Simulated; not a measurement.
InGaP2:

```xyz
4
Lattice="2.0274 1.1705 6.6343 -2.0274 1.1705 6.6343 0.0000 -2.3410 6.6343" Properties=species:S:1:pos:R:3 pbc="T T T"
In    0.0000    0.0000    9.9466
Ga    0.0000    0.0000   19.8987
P     0.0000    0.0000    7.3650
P     0.0000    0.0000   17.5231
```

The cell comes from a database or a generator and needn't be the stable form of this composition.

Base run:

| Property | Result |
| --- | --- |
| Program | unnamed code |
| Functional | LDA |
| Potentials or basis | built-in PAW |
| Cutoff | 420 eV |
| Density cutoff | 1680 eV |
| k mesh | 8 × 8 × 8 |
| Occupations | fermi-dirac, width 0.05 eV |
| Spin | no spin polarisation |

Its results: band gap on the k mesh 0.36 eV, direct; pressure -4.4 GPa; largest force 0.070 eV/Å.

**Question.** The run is repeated on the same cell with these changes: functional from LDA to PBEsol. What comes out?

**Answer.** Band gap on the k mesh 0.48 eV, direct; pressure -2.6 GPa; largest force 0.056 eV/Å.

PBEsol binds less tightly than LDA, so the same cell stands under more pressure.

Caveats: spin-orbit coupling is left out, which moves the levels of the heavy elements; the PAW data sets come from PBE, with cores solved anew for the run's functional, which leaves a small shift of forces and pressure.

Not every run made on this cell is shown here.

Wall times with 4 atoms in the input: LDA band structure, 26 s; PBEsol band structure, 43 s. They ran on one thread of Intel Xeon at 2.3 GHz. Launch command: `dft run input.yaml --threads 1 --pin off --max-ram 3584MiB --backend cpu --events-out ev --progress --plain --runs-dir out`. Each time covers all that its run computed. The hosts were shared, so the times are rough. The program was a development build.
